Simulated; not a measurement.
Crystal: CuO.

```
Cu O
1.0
     2.34465   -1.71340    0.00000
     2.34465    1.71340    0.00000
    -0.86055    0.00000    5.05944
Cu O
2 2
Direct
  0.00320 0.49680 0.00000
  0.49680 0.00320 0.50000
  0.57140 0.40560 0.25370
  0.40560 0.57140 0.75370
```

Base run:

- Program: an electronic-structure code
- Functional: LDA
- Potentials or basis: built-in PAW
- Cutoff: 420 eV
- Density cutoff: 1680 eV
- k mesh: 10 × 10 × 5
- Occupations: fermi-dirac, width 0.05 eV
- Spin: no spin polarisation

Its results: band gap on the k mesh none (metal or under the smearing width); pressure -9.6 GPa; largest force 0.790 eV/Å.

Q: The run is repeated on the same cell with these changes: functional from LDA to r2SCAN; cutoff from 420 eV to 500 eV; density cutoff from 1680 eV to 2000 eV. What comes out?

A: Band gap on the k mesh none (metal or under the smearing width); pressure -1.3 GPa; largest force 0.735 eV/Å.

Caveats: the run has no spin polarisation; semilocal functionals often make such compounds metallic where correlation or magnetic order opens a gap, which also shifts bond lengths; the PAW data sets come from PBE, with cores solved anew for the run's functional, which leaves a small shift of forces and pressure.

Not every run made on this cell is shown here.

Timing: of two timed runs behind this (inputs of 4 atoms), the shorter took 18 s of wall time and the longer 53 s, on 2 threads of Arm Neoverse V1 or Arm Neoverse V2. Among them: LDA band structure, 18 s. Launch command: `dft run input.yaml --threads 2 --pin off --max-ram 5632MiB --backend cpu --events-out ev --progress --plain --runs-dir out`. The hosts were shared with other jobs. The program was a development build.
